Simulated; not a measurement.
CaMn2P2: band structure with LDA

**The experiment to reproduce.**

From “First-order transitions at the Neel temperatures of trigonal SrMn2P2 and CaMn2P2 single crystals containing corrugated-honeycomb Mn sublattices”, 2021, arxiv:2105.02394, for a bulk crystal of CaMn2P2: band gap 0.088 ± 0.001 eV (from transport).

The system is CaMn2P2.

```xyz
5
Lattice="3.7946 0.0000 0.0000 -1.8973 3.2862 0.0000 0.0000 0.0000 6.7817" Properties=species:S:1:pos:R:3 pbc="T T T"
Mn    1.8973    1.0954    2.5998
Mn    0.0000    2.1908    4.1820
Ca    0.0000    0.0000    0.0000
P     0.0000    2.1908    1.9124
P     1.8973    1.0954    4.8693
```

The cell is a database's computed one.

```
Program                             : unnamed code
Task                                : band structure
Functional                          : LDA
Potentials or basis                 : built-in PAW
Cutoff                              : 420 eV (not typed: the program's choice for these potentials)
k mesh                              : 8 × 8 × 4
Occupations                         : fermi-dirac, width 0.05 eV
Spin                                : collinear spin, ferromagnetic start
Starting moments                    : [4.0, 4.0, 0.0, 0.0, 0.0] μB
Path                                : [["G", "M", "K", "G", "A", "L", "H", "A"], ["L", "M"], ["K", "H"]]
Points for each segment of the path : 14
```

```yaml
Pressure: -9.3 GPa
Largest_force: 0.617 eV/Å
Band_gap_on_the_k_mesh: none (metal or under the smearing width)
Net_moment: 3.45 μB per cell
Absolute_moment: 3.85 μB per cell
Site_moments: Mn +1.65; Ca -0.00; P -0.06 μB
```

Forces in eV/Å, atoms in the order of the input:
```
Mn   0.000  0.000  0.245
Mn   0.000  0.000 -0.245
Ca   0.000  0.000  0.000
P    0.000  0.000  0.617
P    0.000  0.000 -0.617
```

Stress tensor (GPa, compression positive):
```
-9.19  0.00  0.00
 0.00 -9.19  0.00
 0.00  0.00 -9.53
```

Levels at the corners of the path, in eV from the Fermi level:
Spin up:
| point | band 23 | band 24 | band 25 | band 26 | band 27 | band 28 | band 29 | band 30 | band 31 | band 32 |
| --- | --- | --- | --- | --- | --- | --- | --- | --- | --- | --- |
| Γ | -1.00 | -0.63 | -0.63 | 1.46 | 1.46 | 1.97 | 2.54 | 2.82 | 2.82 | 3.59 |
| M | -1.72 | -1.24 | -0.78 | -0.72 | -0.66 | -0.55 | 0.27 | 1.58 | 3.21 | 4.81 |
| K | -1.38 | -1.38 | -1.32 | -0.72 | -0.72 | -0.03 | -0.03 | 1.53 | 4.43 | 4.43 |
| Γ | -1.00 | -0.63 | -0.63 | 1.46 | 1.46 | 1.97 | 2.54 | 2.82 | 2.82 | 3.59 |
| A | -1.00 | -0.72 | -0.72 | 0.58 | 1.54 | 1.54 | 2.25 | 2.25 | 3.72 | 3.77 |
| L | -1.70 | -1.39 | -0.81 | -0.79 | -0.71 | -0.31 | 1.11 | 2.00 | 2.34 | 4.31 |
| H | -1.45 | -1.45 | -1.39 | -0.78 | -0.78 | 0.42 | 0.42 | 1.22 | 3.56 | 3.56 |
| A | -1.00 | -0.72 | -0.72 | 0.58 | 1.54 | 1.54 | 2.25 | 2.25 | 3.72 | 3.77 |
| L | -1.70 | -1.39 | -0.81 | -0.79 | -0.71 | -0.31 | 1.11 | 2.00 | 2.34 | 4.31 |
| M | -1.72 | -1.24 | -0.78 | -0.72 | -0.66 | -0.55 | 0.27 | 1.58 | 3.21 | 4.81 |
| K | -1.38 | -1.38 | -1.32 | -0.72 | -0.72 | -0.03 | -0.03 | 1.53 | 4.43 | 4.43 |
| H | -1.45 | -1.45 | -1.39 | -0.78 | -0.78 | 0.42 | 0.42 | 1.22 | 3.56 | 3.56 |
Spin down:
```tsv
point	band 21	band 22	band 23	band 24	band 25	band 26
Γ	-0.75	-0.75	0.40	0.73	0.73	2.11
M	-1.21	-0.98	-0.46	0.07	0.22	0.53
K	-1.44	-0.94	-0.27	-0.27	0.20	0.64
Γ	-0.75	-0.75	0.40	0.73	0.73	2.11
A	-0.58	-0.58	0.48	0.54	0.54	1.14
L	-1.04	-0.94	-0.47	-0.34	0.42	0.52
H	-1.34	-0.92	-0.46	-0.46	0.10	0.75
A	-0.58	-0.58	0.48	0.54	0.54	1.14
L	-1.04	-0.94	-0.47	-0.34	0.42	0.52
M	-1.21	-0.98	-0.46	0.07	0.22	0.53
K	-1.44	-0.94	-0.27	-0.27	0.20	0.64
H	-1.34	-0.92	-0.46	-0.46	0.10	0.75
```

It took 52 s on 2 threads of Intel(R) Xeon(R) Processor @ 2.50GHz (Skylake/Cascade Lake), with other jobs on the host, peak memory 0.62 GiB.

Against the measured gap of CaMn2P2, 0.088 eV (from transport; “First-order transitions at the Neel temperatures of trigonal SrMn2P2 and CaMn2P2 single crystals containing corrugated-honeycomb Mn sublattices”, 2021, arxiv:2105.02394), the calculated 0.00 eV is off by -0.09 eV. The value is that of LDA on a finite k mesh, which can miss the band edges, without temperature or zero-point motion. Semilocal functionals fall short of measured gaps as a rule. The run's magnetic order (collinear spin, ferromagnetic start) needn't be the measured crystal's. The cell is a database's relaxed one, not the measured one, which moves gaps too.

Caveat: only a ferromagnetic start was run, and an antiferromagnetic order may lie lower in energy; the PAW data sets come from PBE, with cores solved anew for the run's functional, which leaves a small shift of forces and pressure.
